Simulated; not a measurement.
Runs of the program on Te2Pd. The structure is trigonal, space group P-3m1 (No. 164). Conventional cell: a = 4.028 Å, b = 4.028 Å, c = 5.118 Å, α = 90.00°, β = 90.00°, γ = 120.00°. Around Te (site symmetry 3m) lie 3 Pd at 2.65 Å. Pd (site symmetry -3m) has 6 Te at 2.65 Å as nearest neighbours.

```csv
task,level,cell,points for each segment of the path,gap on the mesh (eV),pressure (GPa),largest force (eV/Å)
band structure,PBEsol,as given,14,none,(b),0.77
band structure,LDA,as given,14,none,(a),0.61
relaxation of cell and atoms,RPBE+D4,relaxed,-,none,0.0,-
band structure,RPBE,as given,14,none,9.7,1.09
```

Alike in all rows: potentials or basis built-in PAW; no spin polarisation; k mesh 8 × 8 × 5; cutoff (eV) 420; smearing fermi-dirac 0.05 eV.

Problem. Fill in the values left out.

Solution. (a) 0.9; (b) 3.1.

Caveats: the PAW data sets come from PBE, with cores solved anew for the run's functional, which leaves a small shift of forces and pressure; spin-orbit coupling is left out, which moves the levels of the heavy elements (some runs); the plane-wave basis is chosen anew once the cell has moved, so the energies of steps on either side of that aren't comparable (some runs); pairwise dispersion overbinds metals, which lowers pressure and volume (some runs); forces of over 1 eV/Å show positions far from the minimum, so gaps and moduli don't describe the material at rest (some runs).

A k mesh can miss the band edges, and the runs leave out spin-orbit coupling on Pd, Te.

A gap of «none» marks a metal or a gap under the smearing width.

Runs at the PBE level aren't shown here.

Wall time of the runs with 3 atoms in the input: RPBE band structure, 5.1 s; LDA band structure, 5.4 s; PBEsol band structure, 7.4 s; RPBE+D4 cell relaxation, 14 s. They ran on 2 threads of Arm Neoverse V2. Launch command: `dft run input.yaml --threads 2 --pin off --max-ram 5632MiB --backend cpu --events-out ev --progress --plain --runs-dir out`. Each time covers all that its run computed. The hosts were shared with other jobs. The program was a development build.
